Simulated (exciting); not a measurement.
## NbB2: equation of state with PBEsol

NbB2:

```
CELL_PARAMETERS angstrom
3.08600 0.00000 0.00000
-1.54300 2.67255 0.00000
0.00000 0.00000 3.30600
ATOMIC_POSITIONS crystal
Nb 0.00000 0.00000 0.00000
B 0.66667 0.33333 0.50000
B 0.33333 0.66667 0.50000
```

- Program: exciting sodium
- Task: equation of state
- Functional: PBEsol
- Potentials or basis: all-electron LAPW+lo, shipped species files, valence relativity iora*
- rgkmax: 7
- k mesh: 10 × 10 × 8
- Occupations: fermi-dirac, width 0.05 eV
- Spin: no spin polarisation

```yaml
Equilibrium_volume: 9.11 Å³/atom
Bulk_modulus_at_fixed_shape_and_positions: 302 GPa
Pressure_derivative_of_the_bulk_modulus: 4.0
```

Energy against volume, from the lowest point:
| volume (Å³/atom) | energy (meV/atom) |
| --- | --- |
| 8.543 | 36.42 |
| 8.725 | 16.13 |
| 8.907 | 4.23 |
| 9.089 | 0.00 |
| 9.271 | 2.69 |
| 9.452 | 11.65 |
| 9.634 | 26.25 |

Caveat: the cell was scaled at fixed shape and fractional positions, which overstates the stiffness of a crystal with free parameters, most of all of layers and chains.
